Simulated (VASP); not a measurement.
# Al (Im-3m) in VASP: further runs, part 2 of 2

VASP 6.6.1. The steps go on from the part before.

## 3. Single point, PBE

This run uses another cell than the first one: it holds 1 atom, not 2.

File INCAR:

```
ALGO = Normal
EDIFF = 1E-7
ENCUT = 520
GGA = PE
ISIF = 2
ISMEAR = 0
LASPH = True
LCHARG = True
LELF = True
LREAL = False
LVHAR = True
LWAVE = False
NBANDS = 8
NELM = 100
PREC = Accurate
SIGMA = 0.1
```

File KPOINTS:

```
k-points
0
Gamma
  18 18 18
```

File POSCAR:

```
Al
1.0
   -1.6175102401      1.6175102401      1.6175102401
    1.6175102401     -1.6175102401      1.6175102401
    1.6175102401      1.6175102401     -1.6175102401
Al
1
Direct
    0.0000000000      0.0000000000      0.0000000000
```

Potentials or basis: VASP PAW PBE potentials, release 64 (Al).

Command:

```console
cat potpaw_PBE.64/Al/POTCAR > POTCAR
mpirun -np 1 vasp_std > vasp.out
```

OUTCAR:

```text
EDIFF = 1E-7
   ENCUT = 520
   GGA = PE
   ISIF = 2
   ISMEAR = 0
   LASPH = True
   LREAL = False
   NELM = 100
   PREC = Accurate

 ion  position               nearest neighbor table
   1  0.000  0.000  0.000-

  LATTYP: Found a body centered cubic cell.
 ALAT       =     3.2350204802

  Lattice vectors:

 A1 = (  -1.6175102401,   1.6175102401,   1.6175102401)
 A2 = (   1.6175102401,  -1.6175102401,   1.6175102401)
 A3 = (   1.6175102401,   1.6175102401,  -1.6175102401)

Analysis of symmetry for initial positions (statically):
=====================================================================
 Subroutine PRICEL returns:
 Original cell was already a primitive cell.

 Routine SETGRP: Setting up the symmetry group for a
 body centered cubic supercell.

 Subroutine GETGRP returns: Found 48 space group operations
 (whereof 48 operations were pure point group operations)
 out of a pool of 48 trial point group operations.

The static configuration has the point symmetry O_h .

Analysis of symmetry for dynamics (positions and initial velocities):
=====================================================================
 Subroutine PRICEL returns:
 Original cell was already a primitive cell.

 Routine SETGRP: Setting up the symmetry group for a
 body centered cubic supercell.

 Subroutine GETGRP returns: Found 48 space group operations
 (whereof 48 operations were pure point group operations)
 out of a pool of 48 trial point group operations.

The dynamic configuration has the point symmetry O_h .

 Subroutine INISYM returns: Found 48 space group operations
 (whereof 48 operations are pure point group operations),
 and found     1 'primitive' translations

----------------------------------------------------------------------------------------

                                     Primitive cell

  volume of cell :      16.9278

  direct lattice vectors                    reciprocal lattice vectors
    -1.617510240  1.617510240  1.617510240     0.000000000  0.309117054  0.309117054
     1.617510240 -1.617510240  1.617510240     0.309117054  0.000000000  0.309117054
     1.617510240  1.617510240 -1.617510240     0.309117054  0.309117054  0.000000000

  length of vectors
     2.801609918  2.801609918  2.801609918     0.437157530  0.437157530  0.437157530

  position of ions in fractional coordinates (direct lattice)
     0.000000000  0.000000000  0.000000000

  ion indices of the primitive-cell ions
   primitive index   ion index
                 1           1

----------------------------------------------------------------------------------------

 KPOINTS: k-points

Automatic generation of k-mesh.
 Grid dimensions read from file:
 generate k-points for:   18   18   18

 Generating k-lattice:

  Cartesian coordinates                     Fractional coordinates (reciprocal lattice)
     0.000000000  0.017173170  0.017173170     0.055555556  0.000000000  0.000000000
     0.017173170  0.000000000  0.017173170     0.000000000  0.055555556  0.000000000
     0.017173170  0.017173170  0.000000000     0.000000000  0.000000000  0.055555556

  Length of vectors
     0.024286529  0.024286529  0.024286529

  Shift w.r.t. Gamma in fractional coordinates (k-lattice)
     0.000000000  0.000000000  0.000000000

 Subroutine IBZKPT returns following result:
 ===========================================

 Found    195 irreducible k-points:

 Following reciprocal coordinates:
            Coordinates               Weight
  0.000000  0.000000  0.000000      1.000000
  0.055556  0.000000  0.000000     12.000000
  0.111111  0.000000  0.000000     12.000000
  0.166667  0.000000  0.000000     12.000000
  0.222222  0.000000  0.000000     12.000000
  0.277778  0.000000  0.000000     12.000000
[... 16 lines left out ...]
  0.333333  0.111111  0.000000     48.000000
  0.388889  0.111111  0.000000     48.000000
 [... further k-points ...]
   k-points           NKPTS =    195   k-points in BZ     NKDIM =    195   number of bands    NBANDS=      8
   number of dos      NEDOS =    301   number of ions     NIONS =      1
   total plane-waves  NPLWV =  13824
   dimension x,y,z NGX =    24 NGY =   24 NGZ =   24
   dimension x,y,z NGXF=    48 NGYF=   48 NGZF=   48
   ions per type =               1
   NGX,Y,Z   is equivalent  to a cutoff of  14.24, 14.24, 14.24 a.u.
   NGXF,Y,Z  is equivalent  to a cutoff of  28.48, 28.48, 28.48 a.u.
 SYSTEM =  unknown system
   PREC   = accura    normal or accurate (medium, high low for compatibility)
   ISTART =      0    job   : 0-new  1-cont  2-samecut
   ICHARG =      2    charge: 1-file 2-atom 10-const
   ISPIN  =      1    spin polarized calculation?
   LNONCOLLINEAR =      F non collinear calculations
   LSORBIT =      F    spin-orbit coupling
   LASPH  =      T    aspherical Exc in radial PAW
   ENCUT  =  520.0 eV  38.22 Ry    6.18 a.u.   5.21  5.21  5.21*2*pi/ulx,y,z
   NELM   =    100;   NELMIN=  2; NELMDL= -5     # of ELM steps
   EDIFF  = 0.1E-06   stopping-criterion for ELM
   LREAL  =      F    real-space projection
   EDIFFG = 0.1E-05   stopping-criterion for IOM
   NSW    =      0    number of steps for IOM
   IBRION =     -1    ionic relax: 0-MD 1-quasi-New 2-CG
   NFREE  =      0    steps in history (QN), initial steepest desc. (CG)
   ISIF   =      2    stress and relaxation
   ISYM   =      2    0-nonsym 1-usesym 2-fastsym
   POTIM  = 0.5000    time-step for ionic-motion
   TEBEG  =    0.0;   TEEND  =   0.0 temperature during run
   PSTRESS=    0.0 pullay stress
   NELECT =       3.0000    total number of electrons
   NUPDOWN=      -1.0000    fix difference up-down
   EMIN   =  10.00;   EMAX   =-10.00  energy-range for DOS
   EFERMI =   0.00;   METHOD = LEGACY
   ISMEAR =     0;   SIGMA  =   0.10  broadening in eV -4-tet -1-fermi 0-gaus
   EFERMI_NEDOS =   21; number of points for ismear=-14 and -15
   IALGO  =     38    algorithm
   IMIX   =      4    mixing-type and parameters
     AMIX     =   0.40;   BMIX     =  1.00
     AMIX_MAG =   1.60;   BMIX_MAG =  1.00
  volume/ion in A,a.u.               =      16.93       114.23
  Fermi-wavevector in a.u.,A,eV,Ry     =   0.919563  1.737722 11.505037  0.845596
  Thomas-Fermi vector in A             =   2.044771
   LORBIT       =      0    0 simple, 1 ext, 2 COOP (PROOUT), +10 PAW based schemes
   GGA     = PE    functional components
   LHFCALC =     F    Hartree Fock is set to
   AEXX    =    0.0000 exact exchange contribution
   IVDW    =     0    specifies the selected vdW correction
   LEPSILON=     F    determine dielectric tensor
   LRPA    =     F    only Hartree local field effects (RPA)
 non-spin polarized calculation
 Gauss-broadening in eV      SIGMA  =   0.10
  energy-cutoff  :      520.00
  volume of cell :       16.93
 maximum number of plane-waves:       470
 NGX is ok and might be reduce to    24

 number of electron       3.0000000 magnetization

 Free energy of the ion-electron system (eV)
  ---------------------------------------------------
  ext. energy  EPLUGINS =         0.00000000
  ---------------------------------------------------
  free energy    TOTEN  =        -3.65285107 eV

  energy without entropy =       -3.65127442  energy(sigma->0) =       -3.65206274

 E-fermi :   7.7446     XC(G=0): -10.1086

 val. band max:        7.6759166329   @ k =   0.2778   0.1111   0.1111
 cond. band min:       7.7522942591   @ k =   0.2778   0.1667   0.0556
 fundamental gap:      0.0763776262
 Fermi energy:         7.7445656637

 k-point     1 :       0.0000    0.0000    0.0000
  band No.  band energies     occupation
      1      -3.2181      2.00000
      2      20.8509      0.00000
      3      20.8509      0.00000
      4      20.8509      0.00000
      5      22.0675      0.00000
      6      22.0675      0.00000
      7      22.0675      0.00000
      8      23.8591      0.00000
[... 243 lines left out ...]
 k-point    24 :       0.3889    0.1111    0.0000
  band No.  band energies     occupation
      1       2.5191      2.00000
      2       5.5524      2.00000
      3      12.7885      0.00000
      4      15.6201      0.00000
      5      19.0302      0.00000
      6      21.6542      0.00000
      7      26.1151      0.00000
      8      28.4858      0.00000

 [... further k-points ...]

------------------------ aborting loop because EDIFF is reached ----------------------------------------

  FORCE on cell =-STRESS in cart. coord.  units (eV):
  Direction    XX          YY          ZZ          XY          YZ          ZX
  --------------------------------------------------------------------------------------
  -------------------------------------------------------------------------------------
  Total        0.0025818      0.0025818      0.0025818      0.0000000      0.0000000      0.0000000
  in kB        0.2443635      0.2443635      0.2443635      0.0000000      0.0000000      0.0000000
  external PRESSURE =       0.2443635 kB  Pullay stress =       0.0000000 kB

 VOLUME and BASIS-vectors are now :
 -----------------------------------------------------------------------------
  energy-cutoff  :      520.00
  volume of cell :       16.93
      direct lattice vectors                 reciprocal lattice vectors
    -1.617510240  1.617510240  1.617510240     0.000000000  0.309117054  0.309117054
     1.617510240 -1.617510240  1.617510240     0.309117054  0.000000000  0.309117054
     1.617510240  1.617510240 -1.617510240     0.309117054  0.309117054  0.000000000

 POSITION                                       TOTAL-FORCE (eV/Angst)
 -----------------------------------------------------------------------------------
      0.00000      0.00000      0.00000         0.000000      0.000000     -0.000000
 -----------------------------------------------------------------------------------
    total drift:                               -0.000000      0.000000      0.000000

  FREE ENERGIE OF THE ION-ELECTRON SYSTEM (eV)
  ---------------------------------------------------
  free  energy   TOTEN  =        -3.6528510702 eV

  energy  without entropy=       -3.6512744174  energy(sigma->0) =       -3.65206274
```

OSZICAR:

```text
N       E                     dE             d eps       ncg     rms          rms(c)
DAV:   1    -0.223192353733E+01   -0.22319E+01   -0.83239E+02  3120   0.201E+02
DAV:   2    -0.366941229900E+01   -0.14375E+01   -0.13922E+01  4440   0.189E+01
DAV:   3    -0.367646796422E+01   -0.70557E-02   -0.70489E-02  3888   0.146E+00
DAV:   4    -0.367648715224E+01   -0.19188E-04   -0.19188E-04  4592   0.666E-02
DAV:   5    -0.367648722167E+01   -0.69430E-07   -0.69799E-07  3944   0.262E-03    0.120E+00
DAV:   6    -0.366255504122E+01    0.13932E-01   -0.20448E-03  3464   0.205E-01    0.694E-01
DAV:   7    -0.365285961683E+01    0.96954E-02   -0.60518E-03  3464   0.331E-01    0.136E-01
DAV:   8    -0.365285257579E+01    0.70410E-05   -0.20800E-05  4192   0.313E-02    0.537E-03
DAV:   9    -0.365285159056E+01    0.98524E-06   -0.80355E-07  3880   0.376E-03    0.848E-04
DAV:  10    -0.365285109401E+01    0.49654E-06   -0.67276E-09  4000   0.500E-04    0.163E-04
DAV:  11    -0.365285107023E+01    0.23783E-07   -0.19722E-10  1920   0.768E-05
   1 F= -.36528511E+01 E0= -.36520627E+01  d E =-.157665E-02
```

stdout:

```text
POSCAR found type information on POSCAR Al
 POSCAR found :  1 types and       1 ions
 scaLAPACK will be used
 LDA part: xc-table for (Slater+PW92), standard interpolation
 POSCAR, INCAR and KPOINTS ok, starting setup
 FFT: planning ... GRIDC
 FFT: planning ... GRID_SOFT
 FFT: planning ... GRID
 WAVECAR not read
 entering main loop
```

Wall time 14 s (1 thread of Intel Xeon Platinum 8488C (Sapphire Rapids), shared host); peak memory 0.14 GiB.

What came out:

```yaml
Free_energy: -3.6529 eV
Pressure: 0.0 GPa
Band_gap_on_the_k_mesh: none (metal or under the smearing width)
```

## 4. Relaxation of cell and atoms, PBE

This run uses another cell than the first one, of 16.12 Å³/atom, 0.952 times its volume.

File INCAR:

```
SYSTEM = Al
  ALGO = Normal
  EDIFF = 1E-7
  EDIFFG = -0.005
  ENCUT = 600
  GGA = PE
  IBRION = 2
  ISIF = 3
  ISMEAR = 0
  LASPH = .True.
  LCHARG = .False.
  LREAL = .False.
  LWAVE = .False.
  NELM = 100
  NSW = 100
  PREC = Accurate
  SIGMA = 0.1
```

File KPOINTS:

```
k-points
0
Gamma
  18 18 18
  0 0 0
```

File POSCAR:

```
Al
1.0
   -1.5912186900      1.5912186900      1.5912186900
    1.5912186900     -1.5912186900      1.5912186900
    1.5912186900      1.5912186900     -1.5912186900
Al
1
Direct
    0.0000000000      0.0000000000      0.0000000000
```

Command:

```console
cat potpaw_PBE.64/Al/POTCAR > POTCAR
mpirun -np 1 vasp_std > vasp.out
```

Wall time 16 s (1 thread of Intel Xeon Platinum 8488C (Sapphire Rapids), shared host); peak memory 0.14 GiB.

Results (log left out):

```yaml
Free_energy: -3.6529 eV
Relaxed_volume: 16.93 Å³/atom
Relaxed_cell: a = 2.802 Å, b = 2.802 Å, c = 2.802 Å, α = 109.47°, β = 109.47°, γ = 109.47°
Space_group_after_relaxing_to_0.05_Å: Im-3m (No. 229)
Energy_gained_by_relaxing: 9.4 meV/atom
Ionic_steps: 3
Pressure_after_relaxing: 0.0 GPa
Band_gap_on_the_k_mesh: none (metal or under the smearing width)
```

Step by step:
```csv
step,energy change (eV),largest force (eV/Å),pressure (GPa),volume (Å³)
1,0.0000,0.0000,3.83,16.12
2,-0.0093,0.0000,-0.40,17.03
3,-0.0094,0.0000,0.01,16.93
```

Final structure:
```
Al
1.0
    -1.61767    1.61767    1.61767
     1.61767   -1.61767    1.61767
     1.61767    1.61767   -1.61767
Al
1
Cartesian
  0.0000 0.0000 0.0000
```

Levels at points of the mesh, in eV from the Fermi level:
```
           k point  band 1  band 2  band 3  band 4  band 5
(0.00, 0.00, 0.00)  -10.96   13.10   13.10   13.10   14.32
(0.50, 0.00, 0.00)   -4.23   -3.84    7.96    8.20    9.79
(0.50, 0.50, 0.50)    1.82    1.82    1.82    3.02    3.02
```

## 5. The runs side by side

| task | cell | k mesh | cutoff (eV) | smearing | gap on the mesh (eV) | pressure (GPa) |
| --- | --- | --- | --- | --- | --- | --- |
| single point | the relaxed cell repeated 2 times | 20 × 20 × 12 | 520 | gaussian 0.15 eV | none | 0.0 |
| single point | Im-3m, 16.93 Å³/atom | 18 × 18 × 18 | 520 | gaussian 0.1 eV | none | 0.0 |
| relaxation of cell and atoms | relaxed | 18 × 18 × 18 | 600 | gaussian 0.1 eV | none | 0.0 |

Alike in all rows: level PBE; potentials or basis VASP PAW PBE potentials, release 64 (Al); no spin polarisation.

Caveats: the run breaks the cell's symmetry a little (some runs).

Absolute energies hang on the potentials; compare differences alone.
